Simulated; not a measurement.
Guessed and relaxed cells of Zr3O

The guess for Zr3O was made by a generator: random cell by space group and Wyckoff sites (P3m1, No. 156). Lengths were set from tabulated atomic sizes, so they are only a guess.

start.cif

```cif
data_structure
_symmetry_space_group_name_H-M 'P 1'
_symmetry_Int_Tables_number 1
_cell_length_a 4.2792
_cell_length_b 4.2792
_cell_length_c 4.4194
_cell_angle_alpha 90.000
_cell_angle_beta 90.000
_cell_angle_gamma 120.000
_cell_volume 70.08
loop_
_atom_site_label
_atom_site_type_symbol
_atom_site_fract_x
_atom_site_fract_y
_atom_site_fract_z
_atom_site_occupancy
Zr1 Zr 0.48563 0.51437 0.94678 1
Zr2 Zr 0.48563 0.97127 0.94678 1
Zr3 Zr 0.02873 0.51437 0.94678 1
O1 O 0.33333 0.66667 0.58524 1
```

The calculation used DFT PBE, scalar-relativistic, plane waves, PAW. Cutoff 420 eV, Gaussian smearing, Γ-centred meshes. Cell and atoms relax first on a coarse mesh and then on a finer one. In between, the cell is made exact in the group found at 0.06 Å. In metals the finer mesh still leaves noise of several meV/atom or more. The steps can't lower the symmetry of their start. No spin polarisation in the relaxation; trial moments died out in a coarse test.

end.cif

```cif
data_structure
_symmetry_space_group_name_H-M 'P 1'
_symmetry_Int_Tables_number 1
_cell_length_a 6.1419
_cell_length_b 6.1419
_cell_length_c 2.8445
_cell_angle_alpha 90.000
_cell_angle_beta 90.000
_cell_angle_gamma 120.000
_cell_volume 92.93
loop_
_atom_site_label
_atom_site_type_symbol
_atom_site_fract_x
_atom_site_fract_y
_atom_site_fract_z
_atom_site_occupancy
Zr1 Zr 0.17189 0.82811 0.50000 1
Zr2 Zr 0.17189 0.34378 0.50000 1
Zr3 Zr 0.65622 0.82811 0.50000 1
O1 O 0.00000 0.00000 0.00000 1
```

The symmetry goes from P3m1 (No. 156) to P-6m2 (No. 187). The volume per atom grows by 32.6 %, from 17.5 to 23.2 Å³. The shortest distance goes from 1.96 Å (Zr–O and Zr–Zr) to 2.32 Å (Zr–O). The energy falls by about 5.0 eV/atom (the start's value is from the coarse mesh). The end is written in a standard setting, so origin, axes and order of atoms can differ from the start's.

```yaml
Volume_per_atom: 23.23 Å³
Density: 5.18 g/cm³
Energy_over_the_elements: −0.28 eV/atom
Gap_on_the_12×12×16_mesh_of_the_4-atom_cell: 0 eV (a metal)
```

The zero of energy is the elements' standard structures at the same level (O₂ as a molecule); no fitted shifts are applied.

The last run used Gaussian smearing of 0.10 eV. Symmetry constrained the relaxation, so the result can be a saddle point. In all, the 4 runs took 5.4 min on 1 thread of Arm Neoverse V2, with other jobs on the host. Another cell of Zr3O relaxed alike, in P6_322 (a cell as deposited in COD), lies 1.11 eV/atom lower, so this cell isn't the stable form at this level.
